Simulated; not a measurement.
Li₄H₃ClO₃: Field gradients at the nuclei

The cell is a Materials Project structure (computed, not necessarily an observed phase), atoms as given.

Space group P2_1/m (No. 11); a = 5.5116, b = 7.5525, c = 6.3384 Å, β = 94.38°.

| site | Wyckoff | site symmetry | x | y | z |
| --- | --- | --- | --- | --- | --- |
| Li1 | 2e | m | 0.9281 | 0.7500 | 0.0822 |
| Li3 | 2e | m | 0.6095 | 0.7500 | 0.3317 |
| Li5 | 4f | 1 | 0.3533 | 0.5155 | 0.1431 |
| H9 | 2e | m | 0.1786 | 0.7500 | 0.3810 |
| H11 | 4f | 1 | 0.1917 | 0.5358 | 0.7716 |
| Cl | 2e | m | 0.8218 | 0.7500 | 0.6824 |
| O17 | 2e | m | 0.2517 | 0.7500 | 0.2459 |
| O19 | 4f | 1 | 0.7106 | 0.5549 | 0.1530 |

One atom of each set is listed.

Computed with an electronic-structure code: DFT, r2SCAN, plane waves and PAW, scalar-relativistic, 500 eV cutoff, Γ-centred 4×3×4 k-points, Fermi–Dirac smearing 0.02 eV.

C_Q = eQV_zz/h, which is 24.18 MHz for Q = 1 b and V_zz = 10²¹ V/m²; η = (V_xx − V_yy)/V_zz.

7Li: I = 3/2, Q = -40.10 mb; ²H: I = 1, Q = 2.858 mb; ³⁵Cl: I = 3/2, Q = -81.12 mb; ¹⁷O: I = 5/2, Q = -25.58 mb. Q values from Pyykkö, Mol. Phys. 116, 1328 (2018).

Question: Which values are expected at the nuclei?

Answer: 

| site | atoms | first shell | V_zz (10²¹ V/m²) | η | C_Q (MHz) |
| --- | --- | --- | --- | --- | --- |
| Li1 | 2 | 3 O at 1.97–1.99 Å, 1 Cl at 2.56 Å; also 3 Li at 2.45–2.85 Å | 0.22 | 0.27 | -0.217 |
| Li3 | 2 | 3 O at 1.97–2.01 Å, 1 Cl at 2.43 Å; also 3 Li at 2.45–2.51 Å | 0.096 | 0.34 | -0.093 |
| Li5 | 4 | 3 O at 1.96–1.99 Å, 1 Cl at 2.52 Å; also 2 Li at 2.51–2.53 Å | 0.18 | 0.72 | -0.178 |
| H9 | 2 | 1 O at 0.97 Å | 4.22 | 0.02 | 0.291 |
| H11 | 4 | 1 O at 0.97 Å | 4.19 | 0.00 | 0.289 |
| Cl | 2 | 4 Li at 2.43–2.56 Å; also 2 H at 2.63 Å | 1.48 | 0.31 | -2.90 |
| O17 | 2 | 1 H at 0.97 Å, 4 Li at 1.98–2.01 Å | 13.69 | 0.04 | -8.47 |
| O19 | 4 | 1 H at 0.97 Å, 4 Li at 1.96–1.99 Å | 13.31 | 0.07 | -8.23 |

At H9 and H11 V_zz points along its bond to O (within 1°) in each case. At O17 and O19 V_zz points along its shortest bond, to H (within 2°) in each case. At Cl V_zz points along its shortest bond, to Li (within 11°).

The largest force is 0.5 eV/Å, so the atoms aren't at the calculated equilibrium and relaxing them would move these values. With these PAW files V_zz is typically within 2 to 3 % of all-electron values, but misses above 10 % occur on Li.

The run took 67 s of wall time (67 s of CPU time) and 1.2 GiB at its peak, on 1 thread of Arm Neoverse V1 (aarch64; 8 cores open to the job, memory cap 2.5 GiB, no GPU), a shared host with a load of 0.3 a core.
